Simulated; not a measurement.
**Run record: phonons of TiSeS (P3m1)**

Method: PBEsol, PAW on the program's default frozen-core files (fitted under PBE), scalar-relativistic.

Cell and atoms were relaxed beforehand by PAW with this functional.

The structure is one entry of a database and needn't be the stable phase.

Command:

```sh
dft run input.yaml --threads 2 --pin off --max-ram 6144MiB --backend cpu --events-out ev --progress --plain --runs-dir out
```

input.yaml:

```yaml
crystal:
  lattice:
    - [3.40546188682, 0.0, 0.0]
    - [-1.70273094341, 2.9492165056, 0.0]
    - [0.0, 0.0, 5.8729329823]
  atoms:
    - { symbol: Ti, position: [0.333333333333, 0.666666666667, 0.984954391772] }
    - { symbol: Se, position: [0.666666666667, 0.333333333333, 0.261063823893] }
    - { symbol: S, position: [0.0, 0.0, 0.753982774335] }
kpoints:
  mp_grid: { grid: [10, 10, 6] }
scf:
  occupations: { method: fermi_dirac, width: 0.1 }
hamiltonian:
  xc: pbesol
  pseudopotentials: { kind: paw }
phonons:
  qmesh: [2, 2, 2]
  qpath:
    path:
      - [0.0, 0.0, 0.0]
      - [0.5, 0.0, 0.0]
      - [0.3333333333, 0.3333333333, 0.0]
      - [0.0, 0.0, 0.0]
      - [0.0, 0.0, 0.5]
      - [0.5, 0.0, 0.5]
      - [0.3333333333, 0.3333333333, 0.5]
      - [0.0, 0.0, 0.5]
      - [0.5, 0.0, 0.5]
    npoints: 6
  temperatures: { t_min: 0, t_max: 1000, t_step: 100 }
```

The program printed:

```
Warning: phonons: the dynamical matrix that this run interpolates holds no multipole term above the dipole-dipole one, and a site of this crystal is no centre of inversion, so its interpolated transverse optical and acoustic branches and sound speeds can stay off near Gamma, and the density of states and the thermodynamics with them. What a run solves at a wave vector of phonons.qpoints, Gamma apart, where the deck ...
Warning: RAYON_NUM_THREADS=2 ignored (pool sized by the plan → 2); use --threads N
Engine: dft, aarch64-unknown-linux-gnu
Pseudopotentials: kind: paw
Pseudopotential: Ti, paw, valence charge 12, recommended cutoff 420 eV (normal), Ti.paw
Pseudopotential: Se, paw, valence charge 16, recommended cutoff 420 eV (normal), Se.paw
Pseudopotential: S, paw, valence charge 6, recommended cutoff 420 eV (normal), S.paw
Functional definition: PBEsol
  exchange = pbesol_x
  correlation = pbesol_c
Crystal: 6 atoms, lattice volume = 117.969 Å³
Basis set: ecut = 420 eV, 2287 PW (Γ), FFT grids on a1, a1+a2, a3, exchange–correlation on 48×80×80 points (8 copies of the dense FFT grid, shifted against one another)
Bands: 42, of which v1, the nominal top of the filled ones, is band 34 counted from 1 (33 counted from 0)
Symmetry: 4 space group operations
k-points: 96 of 300 (time reversal used)
Non-local potential: Ti, projectors of the file, l = 0: 3, l = 1: 2, l = 2: 3, l = 3: 1
Non-local potential: Se, projectors of the file, l = 0: 2, l = 1: 2, l = 2: 3, l = 3: 1
Non-local potential: S, projectors of the file, l = 0: 2, l = 1: 2, l = 2: 2
PAW form: soft (Blöchl's): semilocal exchange-correlation on the pseudo side does not see the compensation charge
PAW frozen core: Ti, regenerated for the run's functional, and the local potential with it (the file was generated under x = pbe(κ = 0.804, μ = 0.2195149727645171), c = pbe(β = 0.06672455060314922))
PAW frozen core: Se, regenerated for the run's functional, and the local potential with it (the file was generated under x = pbe(κ = 0.804, μ = 0.2195149727645171), c = pbe(β = 0.06672455060314922))
PAW frozen core: S, regenerated for the run's functional, and the local potential with it (the file was generated under x = pbe(κ = 0.804, μ = 0.2195149727645171), c = pbe(β = 0.06672455060314922))
PAW one-centre angular grid: Ti, 590 points (default); XC on 64 Gauss nodes
PAW one-centre angular grid: Se, 590 points (default); XC on 64 Gauss nodes
PAW one-centre angular grid: S, 110 points (default); XC on 64 Gauss nodes
Initial density: handed on by an earlier stage of this run
Initial wavefunctions: those handed on with the density
Functional: x = pbesol(κ = 0.804, μ = 0.12345679012345678), c = pbesol(β = 0.046)
SCF iter   1: F=—  HF=-17573.552547 eV  |F-HF|=—  |Δ(HF+E_count)|=         —  Δρ=2.35e-7  dr2=3.80e-11  ethr=1.00e-12  ⟨swp⟩=7.2  Hψ=13712  notcnv=0
preconditioner: auto → LDOS  [metal: Δε(μ)=0.012 eV  Ē_g=7.107 eV  σ=0.100 eV  W_gap=0.03  n_scr=38 (ndim 8)  ℏωp=19.3 eV  f_vac=0.015  D(μ)=1.47/eV (n_scr^D=4)  β→1.0]
[... 136 lines left out ...]
iter 1 solved again at ethr=1.76e-12 eV; its pass at ethr=3.10e-3 eV (dr2=1.19e-9 eV) is discarded
SCF iter   1: F=—  HF=-17573.552519 eV  |F-HF|=—  |Δ(HF+E_count)|=         —  Δρ=1.21e-6  dr2=1.23e-9  ethr=1.76e-12  ⟨swp⟩=3.0  Hψ=16686  notcnv=0
SCF iter   2: F=—  HF=-17573.552531 eV  |F-HF|=—  |Δ(HF+E_count)|=   1.20e-5  Δρ=1.21e-6  dr2=2.95e-9  ethr=1.76e-12  ⟨swp⟩=2.0  Hψ=6692  notcnv=0
SCF iter   3: F=—  HF=-17573.552531 eV  |F-HF|=—  |Δ(HF+E_count)|=  3.49e-10  Δρ=3.78e-7  dr2=2.29e-10  ethr=1.76e-12  ⟨swp⟩=2.0  Hψ=4660  notcnv=0
SCF iter   4: F=—  HF=-17573.552531 eV  |F-HF|=—  |Δ(HF+E_count)|=  1.46e-11  Δρ=1.29e-7  dr2=1.34e-11  ethr=1.00e-12  ⟨swp⟩=1.6  Hψ=3682  notcnv=0
SCF iter   5: F=—  HF=-17573.552531 eV  |F-HF|=—  |Δ(HF+E_count)|=  3.64e-12  Δρ=4.94e-8  dr2=6.54e-12  ethr=1.00e-12  ⟨swp⟩=5.0  Hψ=13977  notcnv=0
SCF iter   6: F=-17573.552531 eV  HF=-17573.552531 eV  |F-HF|=3.64e-12  |Δ(HF+E_count)|=  3.64e-12  Δρ=9.58e-9  dr2=2.18e-13  ethr=1.00e-12  ⟨swp⟩=5.0  Hψ=13518  notcnv=0
SCF 34 converged in 6 iterations: F = -17573.552531 eV  dr2 = 2.18e-13
SCF converged after 2 iterations
Free energy (F): -17573.552547 eV
Harris-Foulkes:  -17573.552547 eV  (|F-HF|=3.27e-11)
Internal energy: -17573.502433 eV  (E = F + TS)
E sigma→0 (E₀):  -17573.527490 eV
Entropy (-TS):   -0.050114 eV (-8.352 meV/atom)
Fermi energy:    9.196313 eV
--- Per-component energies (eV) ---
  E_band       = -1119.893868
  E_kinetic    = 996.789824
  E_local      = -7820.897313  (includes V_loc(G=0)·N_el)
  E_nonlocal   = -1112.654777
  E_hartree    = 3673.145781
  E_xc         = -594.938285
  E_vxc        = -617.395207  (∫ρ·V_xc dr)
  E_paw        = -6946.998141  (= ΣΔE_a)
  E_vpaw       = 87.973035  (= ΣTr[D̂ρ^β])
  E_aug_tail   = -0.000916  (compensation charges beyond the density's cutoff)
  E_ewald      = -5770.368175
  E_core_change = 2.419568  (= ΣΔE_core)
  E_smearing   = -0.050114  (= −TS)
  E_closure    = 0.000000  (closes the sum)
  Σ components = -17573.552547   (vs F -17573.552547, Δ=0.00e0)
--- Forces (eV/Å), atoms counted from 1 ---
  atom   1  Ti     0.00000000     0.00000008     0.00189033
  atom   2  Se    -0.00000000     0.00000004    -0.00072447
  atom   3  S      0.00000000     0.00000013    -0.00116760
  atom   4  Ti     0.00000000     0.00000008     0.00189033
  atom   5  Se    -0.00000000     0.00000004    -0.00072447
  atom   6  S      0.00000000     0.00000013    -0.00116760
  max |Σ_I F_I| component: 3.49e-6 eV/Å
--- Phonons: 30 displaced members + 3 references (amplitude of the first 0.0025 Å, Σ member SCF iterations 195) ---
  ASR residual: 4.431e-4 → 0.000e0 eV/Å²; symmetrization residual: 2.564e-4 eV/Å²
  largest component of a force at the reference: 1.9e-3 eV/Å
  ASR residual per site (eV/Å²): 4.43e-4 1.72e-4 1.20e-4
  Γ frequencies (cm⁻¹): 0.00 0.00 0.00 145.85 145.85 240.93 240.93 250.00 359.00
--- Phonons (by wavevector): 4 wavevectors in 3 supercells ---
  supercell 1 (2 cells, vectors [1, 0, 0], [0, 2, 0], [0, 0, 1] in multiples of the cell's): 12 displaced members by 0.0025 Å; free energy -17573.552547 eV; taken off its force constants: by the sum rule 4.4e-4, by the ...
  symmetry images taken by strict's conditions (phonons.symmetry_images: auto; settled by no image being taken that strict refuses)
  supercell 2 (2 cells, vectors [1, 0, 0], [0, 1, -3], [0, 0, 2] in multiples of the cell's): 12 displaced members by 0.0025 Å; free energy -17573.552547 eV; taken off its force constants: by the sum rule 5.4e-4, by the ...
  symmetry images taken by strict's conditions (phonons.symmetry_images: auto; settled by no image being taken that strict refuses)
  supercell 3 (2 cells, vectors [1, 0, 0], [0, 1, 0], [0, 0, 2] in multiples of the cell's): 6 displaced members by 0.0025 Å; free energy -17573.552547 eV; taken off its force constants: by the sum rule 3.3e-4, by the ...
  symmetry images taken by strict's conditions (phonons.symmetry_images: auto; settled by no image being taken that strict refuses)
  q = [0.0000, 0.0000, 0.0000] (star 1, supercell 1; hermiticity 1.70e-17, symmetrization 9.47e-6): -0.00 -0.00 -0.00 145.85 145.85 240.93 240.93 250.00 359.00
  q = [0.0000, 0.0000, -0.5000] (star 1, supercell 3; hermiticity 1.22e-16, symmetrization 4.88e-16): 31.10 31.10 50.68 144.68 144.68 241.54 241.54 243.71 372.32
  q = [0.0000, -0.5000, 0.0000] (star 3, supercell 1; hermiticity 1.37e-16, symmetrization 3.35e-16): 100.54 117.09 134.80 165.95 207.73 228.42 233.83 303.90 354.50
  q = [0.0000, -0.5000, -0.5000] (star 3, supercell 2; hermiticity 1.33e-16, symmetrization 3.37e-16): 102.27 109.82 131.95 165.91 207.09 229.21 234.68 303.20 348.94
  joined force constants: q→R imaginary residual 2.63e-17
  density of states and harmonic sums: on the 22×22×12 q-mesh, interpolated from the force constants of a 2×2×2 supercell (no non-analytic term)
  largest difference from the sums on the solved wave vectors: F 3.90e-2 eV, S 7.13e-5 and C_V 3.23e-5 eV/K
```

The run converged.

### Zone-centre phonons

Harmonic phonons of a crystal by Kohn-Sham DFT at the given cell, standard atomic masses, acoustic sum rule imposed; negative wavenumbers are unstable modes; optical zone-centre levels upwards with Mulliken labels, activity, and the element with most of the kinetic energy.

| Item | Value |
| --- | --- |
| Point group | 3m |

```csv
number,phonon wavenumber (cm⁻¹),label,infrared,raman,lead element
1,145.8,E,yes,yes,Se
2,240.9,E,yes,yes,S
3,250,A1,yes,yes,Se
4,359,A1,yes,yes,Ti
```

Phonons on the q mesh:

One row a degenerate set, branches counted upwards.

```json
{
  "Unstable phonons": "no"
}
```

| point | q a (r.l.u.) | q b (r.l.u.) | q c (r.l.u.) | branch | phonon wavenumber (cm⁻¹) | degeneracy |
| --- | --- | --- | --- | --- | --- | --- |
| Gamma | 0 | 0 | 0 | 4 | 145.8 | 2 |
| Gamma | 0 | 0 | 0 | 6 | 240.9 | 2 |
| Gamma | 0 | 0 | 0 | 8 | 250 | 1 |
| Gamma | 0 | 0 | 0 | 9 | 359 | 1 |
| M | 0.5 | 0 | 0 | 1 | 100.5 | 1 |
| M | 0.5 | 0 | 0 | 2 | 117.1 | 1 |
| M | 0.5 | 0 | 0 | 3 | 134.8 | 1 |
| M | 0.5 | 0 | 0 | 4 | 166 | 1 |
| M | 0.5 | 0 | 0 | 5 | 207.7 | 1 |
| M | 0.5 | 0 | 0 | 6 | 228.4 | 1 |
| M | 0.5 | 0 | 0 | 7 | 233.8 | 1 |
| M | 0.5 | 0 | 0 | 8 | 303.9 | 1 |
| M | 0.5 | 0 | 0 | 9 | 354.5 | 1 |
| A | 0 | 0 | 0.5 | 1 | 31.1 | 2 |
| A | 0 | 0 | 0.5 | 3 | 50.7 | 1 |
| A | 0 | 0 | 0.5 | 4 | 144.7 | 2 |
| A | 0 | 0 | 0.5 | 6 | 241.5 | 2 |
| A | 0 | 0 | 0.5 | 8 | 243.7 | 1 |
| A | 0 | 0 | 0.5 | 9 | 372.3 | 1 |
| L | 0.5 | 0 | 0.5 | 1 | 102.3 | 1 |
| L | 0.5 | 0 | 0.5 | 2 | 109.8 | 1 |
| L | 0.5 | 0 | 0.5 | 3 | 132 | 1 |
| L | 0.5 | 0 | 0.5 | 4 | 165.9 | 1 |
| L | 0.5 | 0 | 0.5 | 5 | 207.1 | 1 |
| L | 0.5 | 0 | 0.5 | 6 | 229.2 | 1 |
| L | 0.5 | 0 | 0.5 | 7 | 234.7 | 1 |
| L | 0.5 | 0 | 0.5 | 8 | 303.2 | 1 |
| L | 0.5 | 0 | 0.5 | 9 | 348.9 | 1 |

Harmonic thermodynamics:

Sums over wave vectors interpolated from the q mesh.

| Quantity | Value |
| --- | --- |
| Zero point energy | 37.04 meV/atom |

```tsv
temperature (K)	phonon heat capacity (k_B/atom)	phonon entropy (k_B/atom)	phonon free energy (meV/atom)
100	1.631	1.016	34.07
200	2.496	2.476	18.73
300	2.755	3.546	-7.45
400	2.857	4.355	-41.64
500	2.907	4.998	-82.03
600	2.935	5.531	-127.5
700	2.952	5.985	-177.1
800	2.963	6.38	-230.4
900	2.971	6.729	-287
1000	2.976	7.042	-346.3
```

Limits of these numbers: frozen-core PAW files fitted under PBE, their cores solved anew for the functional of the run; responses of metals move with mesh and smearing; no dispersion correction, so the spacing and stiffness between layers or molecules are poor; activity by symmetry alone, a metal screens infrared modes; coarse q mesh.

Cost: 14 min on 2 threads of Arm Neoverse V1, with other jobs on the host, peak memory 1 GiB.
